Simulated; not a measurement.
# TiFe (Pm-3m): other levels of theory at one geometry

The task here is to estimate one member of a computed series from the others.

Program: an electronic-structure code. Level of theory: DFT at several levels, plane waves, PAW. These are calculated values, not measurements.

3 further runs of the same task are left out: 1 for a known fault of the program, 2 that didn't finish.

## Starting point

Symmetry: Pm-3m, No. 221, cubic system. Conventional cell: a = 2.954 Å, b = 2.954 Å, c = 2.954 Å, α = 90.00°, β = 90.00°, γ = 90.00°. Ti (site symmetry m-3m) is surrounded by 8 Fe at 2.56 Å. Fe (site symmetry m-3m) is surrounded by 8 Ti at 2.56 Å.

As a file:

```
Ti Fe
1.0
     2.95433    0.00000    0.00000
     0.00000    2.95433    0.00000
     0.00000    0.00000    2.95433
Ti Fe
1 1
Direct
  0.50000 0.50000 0.50000
  0.00000 0.00000 0.00000
```

An earlier run at PBE left this cell at 12.893 Å³/atom and 0.01 GPa (12×12×12 mesh), metallic, no moment left.

Levels to run: PBE+SOC, moments along [001]; r²SCAN; PBEsol; LDA. Hardware: 4 threads of Arm Neoverse V2, shared host.

Set-up of the first run:

Contents of input.yaml:

```yaml
crystal:
  lattice:
    - [2.9543254721, 0.0, 0.0]
    - [0.0, 2.9543254721, 0.0]
    - [0.0, 0.0, 2.9543254721]
  atoms:
    - { symbol: Ti, position: [0.5, 0.5, 0.5] }
    - { symbol: Fe, position: [0.0, 0.0, 0.0], spin: 2.5, spin_axis: [0.0, 0.0, 1.0] }
basis:
  ecutwfc: 420
  ecutrho_ratio: 4
kpoints:
  mp_grid: { grid: [12, 12, 12] }
hamiltonian:
  xc: pbe
scf:
  occupations: { method: gaussian, width: 0.05 }
output:
  forces: true
  stress: true
  eigenvalues: true
  populations: true
  dos: { projected: true, de: 0.02 }
  write_density: true
  write_potential: true
  elf: true
  volumetric_format: npy
magnetization:
  noncollinear: true
  spin_orbit: true
```

On the command line:

```console
$ dft run input.yaml --threads 4 --pin off --max-ram 7168MiB --backend cpu --events-out ev --progress --plain --runs-dir out
```

Steps of the session up to this table: PBE+SOC, moments along [001]; r²SCAN; PBEsol; LDA.

One of the session's tables, all rows but one given; the rest of the session is left out.

```
                       level  pressure (GPa)
                         PBE             0.0
                         LDA               ?
                      PBEsol            -7.5
PBE+SOC, moments along [001]             0.0
                      r²SCAN            -3.4
```

Estimate the missing values for LDA.

**Answer.** pressure (GPa): -13.8. In the column «pressure (GPa)» it is the lowest.

Total energies of different levels have different zeros and can't be compared.

To keep in mind: Warnings in the runs' records: seeded moment not kept, stress scf threshold loose.
